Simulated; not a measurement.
**WO3: field gradients at two levels of theory**

Cell: a COD entry, its atoms then relaxed with PBE in this cell.

```cif
data_WO3
_symmetry_space_group_name_H-M 'P2_1/c'
_symmetry_Int_Tables_number 14
_cell_length_a 5.2610
_cell_length_b 5.1280
_cell_length_c 7.6500
_cell_angle_alpha 90.000
_cell_angle_beta 92.050
_cell_angle_gamma 90.000
loop_
_atom_site_label
_atom_site_type_symbol
_atom_site_symmetry_multiplicity
_atom_site_Wyckoff_symbol
_atom_site_fract_x
_atom_site_fract_y
_atom_site_fract_z
W W 4 e 0.2550 0.2630 0.2863
O5 O 4 e 0.9584 0.0443 0.2083
O9 O 4 e 0.4494 0.9542 0.2084
O13 O 4 e 0.2519 0.3343 0.0077
```

One atom of each set is listed.

First run. Level of theory: DFT, PBE, plane waves and PAW, scalar-relativistic, 420 eV cutoff, Γ-centred 4×4×3 k-points, Fermi–Dirac smearing 0.02 eV.

| site | V_zz (10²¹ V/m²) | η |
| --- | --- | --- |
| W | 14.67 | 0.37 |
| O5 | 3.84 | 0.42 |
| O9 | 4.32 | 0.12 |
| O13 | 2.56 | 0.18 |

Second run. The same atoms and settings, except that the functional is r2SCAN and the cutoff is 500 eV.

(1) What does the second run give?

Results:

(1) 

```tsv
site	V_zz	η	change of V_zz
W	15.22	0.36	+0.55
O5	4.09	0.40	+0.25
O9	4.55	0.11	+0.23
O13	2.64	0.17	+0.08
```

The largest change of V_zz is on W, from 14.67 to 15.22. In per cent, |V_zz| changes by +4 on W, +3 to +6 on O (all sites that start above 0.5).

Without spin–orbit coupling the gradients at and beside W can be off by some per cent, at some sites by more.
For the first run: At this cell the principal stresses reach 5 GPa in size with PBE, which can matter for small gradients.
For the second run: The largest force is 0.5 eV/Å, so the atoms aren't at the calculated equilibrium and relaxing them would move these values.

Of two timed runs behind this (inputs of 16 atoms), the shorter needed 56 s of wall time and the longer 99 s, on one thread of Arm Neoverse V2. Launch command: `dft run input.yaml --threads 1 --pin off --max-ram 3072MiB --backend cpu --events-out ev --progress --plain --runs-dir out`. The hosts were shared, and the program was a development build.
